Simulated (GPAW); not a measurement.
# BaF2 (Frankdicksonite): equation of state with vdW-DF2

BaF2 (Frankdicksonite):

```
Ba F
1.0
     0.00000    3.10005    3.10005
     3.10005    0.00000    3.10005
     3.10005    3.10005    0.00000
Ba F
1 2
Direct
  0.00000 0.00000 0.00000
  0.75000 0.75000 0.75000
  0.25000 0.25000 0.25000
```

```yaml
Program: GPAW 26.7.0
Task: equation of state
Functional: vdW-DF2
Potentials_or_basis: GPAW PAW data sets (gpaw-data 1.2.1)
Cutoff: 800 eV
Basis: pw
k_mesh: 6 × 6 × 6
Occupations: fermi-dirac, width 0.05 eV
Spin: no spin polarisation
Maxiter: 150
Eos_scales: "[0.94, 0.96, 0.98, 1.0, 1.02, 1.04, 1.06]"
```

* Equilibrium volume: 21.30 Å³/atom (rough: see the caveat)
* Bulk modulus: 49 GPa (rough)

Energy against volume, from the lowest point:
```tsv
volume (Å³/atom)	energy (meV/atom)
18.670	67.19
19.067	46.05
19.464	29.32
19.862	17.03
20.259	8.37
20.656	2.67
21.053	0.00
```

Wall time 2.4 min on 1 thread of Arm Neoverse V2 (shared host), peak memory 0.41 GiB.

Caveat: the minimum lies near or beyond the end of the volumes run; the PAW data sets were made with another functional, which shifts forces and pressure a little. The run has no spin-orbit coupling, so splittings on Ba are missing.
